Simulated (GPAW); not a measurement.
NbIr:

```
CELL_PARAMETERS angstrom
2.85035 0.00000 0.00000
0.00000 2.85035 0.00000
0.00000 0.00000 3.86100
ATOMIC_POSITIONS crystal
Ir 0.00000 0.00000 0.00000
Nb 0.50000 0.50000 0.50000
```

Base run:

```yaml
Program: GPAW 26.7.0
Functional: PW91
Potentials_or_basis: PAW data sets generated in the run's folder for this functional
Cutoff: 600 eV
Basis: pw
k_mesh: 9 × 9 × 7
Occupations: fermi-dirac, width 0.05 eV
Spin: no spin polarisation
```

Its results: band gap on the k mesh none (metal or under the smearing width); pressure 5.3 GPa.

**Question.** After a change of settings the same cell gave: band gap on the k mesh none (metal or under the smearing width); pressure 15.6 GPa. Which change was it?
A. functional from PW91 to r2SCAN; potentials or basis from PAW data sets generated in the run's folder for this functional to GPAW PAW data sets (gpaw-data 1.2.1)
B. functional from PW91 to BLYP
C. functional from PW91 to PBE; potentials or basis from PAW data sets generated in the run's folder for this functional to GPAW PAW data sets (gpaw-data 1.2.1)
D. functional from PW91 to SCAN; potentials or basis from PAW data sets generated in the run's folder for this functional to GPAW PAW data sets (gpaw-data 1.2.1)

**Answer.** B.

BLYP binds less tightly than PW91, so the same cell stands under more pressure.

Run times: 9 timed runs behind this (inputs of 2 atoms) needed 40 s to 2.6 min of wall time each (median 43 s), on one thread of Arm Neoverse V1. Among them: PBE single point, 41 s; BLYP single point, 44 s; PW91 single point, 49 s; r2SCAN single point, 2.4 min; SCAN single point, 2.6 min. Each time covers all that its run computed. The hosts were shared with other jobs, which can slow a run.
